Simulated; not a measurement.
**AlN under changes of volume**

One of the cells (10.451 Å³/atom); the others are scaled copies at fixed shape and fractional positions:

```
CELL_PARAMETERS angstrom
3.11300 0.00000 0.00000
-1.55650 2.69594 0.00000
0.00000 0.00000 4.98100
ATOMIC_POSITIONS crystal
Al 0.66667 0.33333 0.50000
Al 0.33333 0.66667 0.00000
N 0.66667 0.33333 0.88000
N 0.33333 0.66667 0.38000
```

- Program: an electronic-structure code
- Functional: r2SCAN
- Potentials or basis: all-electron LAPW, scalar-relativistic
- Cutoff: 346 eV (chosen from the basis error)
- Basis error allowed: 0.002 eV/atom
- k mesh: 10 × 10 × 6
- Occupations: fermi-dirac, width 0.05 eV
- Spin: no spin polarisation

```csv
volume (Å³/atom),energy over the lowest point (meV/atom),pressure (GPa),gap on the mesh (eV),largest force (eV/Å)
9.824,23.46,13.6,5.47,0.175
10.033,9.26,8.3,5.27,0.156
10.242,?,?,?,?
10.451,0.00,-0.9,4.89,0.123
10.660,3.74,-4.8,4.70,0.107
10.869,12.41,-8.4,4.53,0.093
11.078,25.53,-11.6,4.36,0.080
```

What does the run at 10.242 Å³/atom give?

Energy over the lowest point 1.65 meV/atom; pressure 3.5 GPa; gap on the mesh 5.07 eV; largest force 0.139 eV/Å.

Worked out: A Birch-Murnaghan fit of order 3 (a polynomial in V^(-2/3)) to the other rows has its minimum at 10.41 Å³/atom with B0 = V·E''(V) = 211 GPa and B' = 3.8 at fixed shape and positions, which overstates the stiffness. It gives 1.65 meV/atom at 10.242 Å³/atom, against the run's 1.65, and -dE/dV = 3.5 GPa, against 3.5. A straight line through the other rows of the gap, of slope -9.26 eV per unit of ln V (its deformation potential), gives 5.08 eV, against the run's 5.07.

Energies are extrapolated to zero smearing.

A mesh can miss the band edges.

Timing: 7 timed runs behind this (r2SCAN single point; inputs of 4 atoms) needed 22 to 25 s of wall time each (median 25 s), on 2 threads of AMD EPYC 7R43 (Zen 3). Launch command: `dft run input.yaml --threads 2 --pin off --max-ram 6144MiB --backend cpu --events-out ev --progress --plain --runs-dir out`. The hosts were shared, and the program was a development build.
